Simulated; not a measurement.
**SrHg: single point with PBE**

Crystal: SrHg.

```xyz
2
Lattice="3.9550 0.0000 0.0000 0.0000 3.9550 0.0000 0.0000 0.0000 3.9550" Properties=species:S:1:pos:R:3 pbc="T T T"
Hg    0.0000    0.0000    0.0000
Sr    1.9775    1.9775    1.9775
```

```json
{
  "Program": "unnamed code",
  "Task": "single point",
  "Functional": "PBE",
  "Potentials or basis": "built-in PAW",
  "Cutoff": "420 eV (not typed: the program's choice for these potentials)",
  "k mesh": "7 × 7 × 7",
  "Occupations": "gaussian, width 0.1 eV",
  "Spin": "no spin polarisation"
}
```

```
Pressure               : 1.7 GPa
Band gap on the k mesh : none (metal or under the smearing width)
```

Levels at points of the mesh, in eV from the Fermi level:
```
           k point  band 13  band 14  band 15  band 16  band 17  band 18
(0.00, 0.00, 0.00)    -6.96    -6.74     1.66     1.66     4.19     4.19
```

Wall time 0.82 s on 2 threads of Intel(R) Xeon(R) Platinum 8259CL CPU @ 2.50GHz (Skylake/Cascade Lake), on a shared host, peak memory 0.37 GiB.

Spin-orbit coupling is left out, which matters for the levels of Hg.
